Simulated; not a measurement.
The system is SiO2.

```xyz
9
Lattice="5.0605 0.0000 0.0000 -2.5303 4.3825 0.0000 0.0000 0.0000 5.5414" Properties=species:S:1:pos:R:3 pbc="T T T"
Si    2.5303    0.0000    0.0000
Si    1.2651    2.1913    3.6942
Si   -1.2651    2.1913    1.8471
O    -0.9468    3.4683    0.9236
O     0.0000    1.8284    2.7707
O     1.5835    0.9142    4.6178
O     3.4770    0.9142    0.9236
O     2.5303    2.5541    2.7707
O     0.9468    3.4683    4.6178
```

The cell comes from a database or a generator and needn't be the stable form of this composition.

```yaml
Program: an electronic-structure code
Task: relaxation of cell and atoms
Functional: BLYP
Dispersion: D3(BJ)
Potentials_or_basis: built-in PAW
Cutoff: "420 eV (not typed: the program's choice for these potentials)"
k_mesh: 6 × 6 × 5
Occupations: fermi-dirac, width 0.05 eV
Spin: no spin polarisation
```

At the start: volume 13.66 Å³/atom.

Q: How do energy, volume and symmetry change on relaxing?

A: It ends after 8 steps and the volume is 13.78 Å³/atom (+0.9 %); space group P6_422 (No. 181, to 0.05 Å).

The path:
```
step  energy change (eV)  largest force (eV/Å)  volume (Å³)
   1              0.0000                0.2444       122.90
   2             -0.0084                0.1786       123.61
   3             -0.0119                0.0746       124.44
   4             -0.0160                0.0079       124.02
   5             -0.0164                0.0001       123.94
   6             -0.0210                0.0002       123.94
   7             -0.0208                0.0001       124.00
   8             -0.0212                0.0001       124.00
```

Final structure:
```
Si O
1.0
     5.07113    0.00000    0.00000
    -2.53557    4.39173    0.00000
     0.00000    0.00000    5.56779
Si O
3 6
Direct
  0.50000 0.00000 0.00000
  0.50000 0.50000 0.66667
  0.00000 0.50000 0.33333
  0.20671 0.79329 0.16667
  0.20671 0.41343 0.50000
  0.41343 0.20671 0.83333
  0.79329 0.20671 0.16667
  0.79329 0.58657 0.50000
  0.58657 0.79329 0.83333
```

Caveat: the plane-wave basis is chosen anew once the cell has moved, so the energies of steps on either side of that aren't comparable; the pressure holds a Pulay correction of +0.7 GPa for the finite cutoff; the PAW data sets come from PBE, with cores solved anew for the run's functional, which leaves a small shift of forces and pressure.

Run time: the BLYP+D3(BJ) cell relaxation behind this (9 atoms in its input) took 11 s of wall time on 4 threads of Intel Xeon Platinum 8488C (Sapphire Rapids), with a peak memory of 0.5 GiB. The command was `dft run input.yaml --threads 4 --pin off --max-ram 11264MiB --backend cpu --events-out ev --progress --plain --runs-dir out`. The host was shared, and the program was a development build.
